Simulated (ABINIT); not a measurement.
Input of an ABINIT 10.8.3 (patched build) run:

The input run.abi:

```
# Datasets: one volume each
ndtset 7
getwfk -1
scalecart1 3*0.9795861087
scalecart2 3*0.9864848297
scalecart3 3*0.9932883884
scalecart4 3*1.0000000000
scalecart5 3*1.0066227096
scalecart6 3*1.0131594038
scalecart7 3*1.0196128224

# Pseudopotentials
pp_dirpath "./"
pseudos "Sn.GGA_PBE-JTH_sp.xml, S.GGA_PBE-JTH.xml"

# Structure
acell 3*1.0 Angstrom
rprim
     3.6390000000     0.0000000000     0.0000000000
    -1.8195000000     3.1514664444     0.0000000000
     0.0000000000     0.0000000000     5.8680000000
ntypat 2
znucl 50 16
natom 3
typat 1 2 2
xred
     0.0000000000     0.0000000000     0.0000000000
     0.6666666667     0.3333333333     0.7500000000
     0.3333333333     0.6666666667     0.2500000000

# Plane-wave basis
ecut 22.0
pawecutdg 44.0

# k points
kptopt 1
ngkpt 8 8 5
nshiftk 1
shiftk 0.0 0.0 0.0

# Exchange and correlation
ixc 11

# Bands and occupations
nband 12
occopt 3
tsmear 0.00183747

# SCF cycle
nstep 100
tolvrs 1.0e-9

# Output
iomode 3
prtwf 1
prtden 0
prteig 0
prtebands 0
enunit 2
```

Potentials or basis: JTH PAW PBE v2.0 sp.

Launch:

```sh
$ abinit run.abi > log 2>&1
```

**Question.** Estimate the equilibrium volume.

**Answer.** 23.77 Å³/atom (rough: see the caveat).

**Question.** What does it give for the bulk modulus at fixed shape and positions?

**Answer.** 73 GPa (rough).

Energy against volume, from the lowest point:
| volume (Å³/atom) | energy (meV/atom) |
| --- | --- |
| 21.086 | 87.53 |
| 21.535 | 58.17 |
| 21.983 | 35.65 |
| 22.432 | 19.19 |
| 22.880 | 8.12 |
| 23.329 | 1.90 |
| 23.778 | 0.00 |

Caveat: pressures at fixed basis lie under the slope of the energies; the minimum lies near or beyond the end of the volumes run; the cell was scaled at fixed shape and fractional positions, which overstates the stiffness of a crystal with free parameters, most of all of layers and chains; this set keeps more shells in the core, which shifts pressures and gaps; this functional lacks dispersion, which binds the layers, so the pressure and a relaxed spacing across them are unreliable.

Run time: the PBE equation of state behind this (3 atoms in its input) took 6 min of wall time on one thread of Arm Neoverse N1. The host was shared with other jobs, which can slow a run.
